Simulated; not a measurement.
The system is Pa.

```xyz
1
Lattice="-1.9625 1.9625 1.6190 1.9625 -1.9625 1.6190 1.9625 1.9625 -1.6190" Properties=species:S:1:pos:R:3 pbc="T T T"
Pa    0.0000    0.0000    0.0000
```

Base run:

```yaml
Program: an electronic-structure code
Functional: PBE
Potentials_or_basis: built-in PAW
Cutoff: "420 eV (not typed: the program's choice for these potentials)"
k_mesh: 11 × 11 × 11
Occupations: fermi-dirac, width 0.05 eV
Spin: no spin polarisation
```

Its results: band gap on the k mesh none (metal or under the smearing width); pressure -0.9 GPa.

The run is repeated on the same cell with these changes: hubbard terms from none to Pa f U = 2 eV; hubbard projectors from none to ortho-atomic (the default). What comes out?

Band gap on the k mesh none (metal or under the smearing width); pressure 4.5 GPa.

Caveats: spin-orbit coupling is left out, which moves the levels of the heavy elements; the magnetic or orbital state may not be the lowest (some runs); U without spin polarisation on a metal has little footing (some runs); the U is typed as a test and isn't derived for this compound (some runs).

Wall time of the runs: PBE single point, 1.3 s; PBE+U single point, 4.1 s. They ran on 2 threads of Arm Neoverse V2. The times give a sense of scale, and aren't a controlled comparison. The hosts were shared with other jobs. The program was a development build.
